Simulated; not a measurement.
## CaSn$_{3}$: relaxed-ion elastic tensor

Theory: DFT PBEsol, scalar-relativistic, plane waves, PAW. Cutoff 420 eV, 10×10×10 k-points (Γ-centred), Fermi-Dirac smearing of 0.15 eV. No spin polarisation.

Equilibrium structure at this level:
```
CELL_PARAMETERS angstrom
4.69060 0.00000 0.00000
0.00000 4.69060 0.00000
0.00000 0.00000 4.69060
ATOMIC_POSITIONS crystal
Ca 0.00000 0.00000 0.00000
Sn 0.00000 0.50000 0.50000
Sn 0.50000 0.00000 0.50000
Sn 0.50000 0.50000 0.00000
```

In a metal, frequencies and elastic constants depend on the k mesh and the smearing, soft modes and shear constants most.

(1) Give the relaxed-ion elastic constants (GPa, Voigt order xx yy zz yz xz xy, on the axes of the cell above).

(2) Is the crystal stable against homogeneous strain?

(3) And the moduli of a polycrystal (Hill averages)?

## Answers

(1)
```
73.7 38.4 38.4  0.0  0.0  0.0
38.4 73.7 38.4  0.0  0.0  0.0
38.4 38.4 73.7  0.0  0.0  0.0
 0.0  0.0  0.0 27.3  0.0  0.0
 0.0  0.0  0.0  0.0 27.3  0.0
 0.0  0.0  0.0  0.0  0.0 27.3
```

(2) Yes: the least eigenvalue of the tensor is 27.3 GPa.

(3) B = 50 GPa, G = 23 GPa, E = 60 GPa, ν = 0.30.

Cost: 1 run of about 2.6 core-minutes, on Intel Xeon Platinum 8375C (Ice Lake) (shared hosts).